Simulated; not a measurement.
Input and command of a calculation (plane waves; scalar-relativistic PAW potentials unless the input names others):

```yaml
crystal:
  lattice:
    - [3.1168202449, 0.0, 0.0]
    - [-1.5584101224, 2.6992455111, 0.0]
    - [0.0, 0.0, 4.7287771875]
  atoms:
    - { symbol: Al, position: [0.3333333333, 0.6666666667, 0.75] }
    - { symbol: Al, position: [0.6666666667, 0.3333333333, 0.25] }
    - { symbol: "N", position: [0.3333333333, 0.6666666667, 0.25] }
    - { symbol: "N", position: [0.6666666667, 0.3333333333, 0.75] }
basis:
  ecutwfc: 420
kpoints:
  mp_grid: { grid: [12, 12, 6] }
hamiltonian:
  xc: pbesol
scf:
  occupations: { method: gaussian, width: 5.0 }
  max_iter: 80
output:
  forces: true
  eigenvalues: true
  stress: true
```

```bash
dft run input.yaml --threads 1 --pin off --max-ram 2560MiB --backend cpu --events-out ev --progress --plain --runs-dir out
```

Abridged log:
```
Basis set: ecut = 420 eV, 783 PW (Γ), exchange–correlation on 48×48×64 points (8 copies of the dense FFT grid, shifted against one another)
Bands: 22, of which v1, the nominal top of the filled ones, is band 8 counted from 1 (7 counted from 0)
Symmetry: 24 space group operations
k-points: 76 of 864
SCF iter   1: F=—  HF=-1814.028135 eV  |F-HF|=—  |Δ(HF+E_count)|=         —  Δρ=3.42e-2  dr2=5.88e-1  ethr=1.77e-3  ⟨swp⟩=4.5  Hψ=7738  notcnv=0
SCF iter   2: F=—  HF=-1813.948668 eV  |F-HF|=—  |Δ(HF+E_count)|=   7.95e-2  Δρ=2.32e-2  dr2=2.78e-1  ethr=1.77e-3  ⟨swp⟩=1.0  Hψ=2280  notcnv=0
SCF iter   3: F=—  HF=-1813.877791 eV  |F-HF|=—  |Δ(HF+E_count)|=   7.09e-2  Δρ=2.84e-3  dr2=4.16e-3  ethr=1.74e-3  ⟨swp⟩=1.6  Hψ=1888  notcnv=0
SCF iter   4: F=—  HF=-1813.877011 eV  |F-HF|=—  |Δ(HF+E_count)|=   7.80e-4  Δρ=1.06e-4  dr2=1.87e-6  ethr=2.60e-5  ⟨swp⟩=2.2  Hψ=2092  notcnv=0
SCF iter   5: F=—  HF=-1813.876888 eV  |F-HF|=—  |Δ(HF+E_count)|=   1.23e-4  Δρ=1.60e-5  dr2=4.92e-8  ethr=6.25e-10  ⟨swp⟩=4.2  Hψ=8280  notcnv=0
SCF iter   6: F=-1813.876888 eV  HF=-1813.876888 eV  |F-HF|=3.90e-10  |Δ(HF+E_count)|=   1.38e-8  Δρ=3.00e-6  dr2=1.24e-9  ethr=3.08e-10  ⟨swp⟩=2.0  Hψ=5146  notcnv=0
SCF 1 converged in 6 iterations: F = -1813.876888 eV  dr2 = 1.24e-9
SCF converged after 6 iterations
Free energy (F): -1813.876888 eV
Harris-Foulkes:  -1813.876888 eV  (|F-HF|=3.90e-10)
Internal energy: -1803.939286 eV  (E = F + TS)
E sigma→0 (E₀):  -1808.908087 eV
Entropy (-TS):   -9.937601 eV (-2484.400 meV/atom)
Fermi energy:    10.486023 eV
--- Forces (eV/Å), atoms counted from 1 ---
  atom   1  Al     0.00000000     0.00000000     0.00000000
  atom   2  Al     0.00000000     0.00000000     0.00000000
  atom   3  N      0.00000000     0.00000000     0.00000000
  atom   4  N      0.00000000     0.00000000     0.00000000
--- Stress (GPa, compression-positive) ---
       46.813071       0.000000       0.000000
        0.000000      46.813071       0.000000
        0.000000       0.000000       9.766696
  P = ⅓ Tr σ = 34.4643 GPa (344.643 kbar)
```

Task: Find the fault.

Result: The fault is a smearing of electronvolts (scf.occupations: {"method": "gaussian", "width": 0.05} → {"method": "gaussian", "width": 5.0}, the first being the value of the sound run). Setting it back cures it. The run converged all the same, with an energy at zero smearing 532 meV/atom above the reference's, pressure 34.46 GPa, largest force 0.000 eV/Å, gap on the mesh 3.19 eV, so convergence alone doesn't show that an input is right. A reference run from the same start on usual settings converged with pressure 12.30 GPa, largest force 0.000 eV/Å, gap on the mesh 2.95 eV.

The run took 2.8 s on 1 thread of Arm Neoverse V2 (shared host), peak memory 0.31 GiB.